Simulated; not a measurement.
Structures of GaN: which is lowest?

Plane-wave DFT with scalar-relativistic PAW potentials, cutoff 420 eV, Γ-centred meshes chosen by cell and gap, Gaussian smearing with energies taken to zero width. Every cell was relaxed (cell and atoms) in a run of its own, within the symmetry of its start. Functional: PBE.

Relaxed structures (starts from databases or built by putting these elements on another compound's sites):
A. F-43m, 2 atoms in the computed cell, a = 4.548 Å; sites (symmetry × multiplicity) Ga -43m × 4, N -43m × 4; start: database
B. P6_3/mmc, 4 atoms in the computed cell, a = 3.324 Å, c = 4.888 Å; sites (symmetry × multiplicity) Ga -6m2 × 2, N -6m2 × 2; start: built
C. P6_3mc, 4 atoms in the computed cell, a = 3.218 Å, c = 5.243 Å; sites (symmetry × multiplicity) Ga 3m. × 2, N 3m. × 2; start: database
D. Fm-3m, 2 atoms in the computed cell, a = 4.268 Å; sites (symmetry × multiplicity) Ga m-3m × 4, N m-3m × 4; start: database
E. Fmm2, 2 atoms in the computed cell, a = 3.236 Å, b = 7.144 Å, c = 5.541 Å; sites (symmetry × multiplicity) Ga mm2 × 4, N mm2 × 4; start: built

Rank them by energy. Could pressure change the order?

```tsv
structure	group	E − E(lowest) (meV/atom)	V (Å³/atom)	gap on mesh (eV)
C	P6_3mc	0.0	11.76	1.71
A	F-43m	5.4	11.76	1.54
B	P6_3/mmc	236	11.69	1.15
E	Fmm2	344	16.01	1.14
D	Fm-3m	478	9.72	0.42
```

C is lowest, 5 meV/atom under A. D is denser by 2.04 Å³/atom, so pressure favours it: ΔE/ΔV, with ΔE in eV and 1 eV/Å³ = 160.2 GPa, gives about 38 GPa for equal enthalpy if both cells were rigid; at such pressures compression changes ΔV much, so this is a scale only. Other structures may lie lower than all of these, and vibrations aren't counted.

Run times: 5 timed runs behind this (PBE cell relaxation; inputs of 2 to 4 atoms) took 3.6 to 35 s of wall time each (median 16 s), on 1 to 4 threads of various AMD EPYC, Arm Neoverse and Intel Xeon processors. Launch command of the longest: `dft run input.yaml --threads 4 --pin off --max-ram 8192MiB --backend cpu --events-out ev --progress --plain --runs-dir out`. The hosts were shared, so the times are rough. The program was a development build.
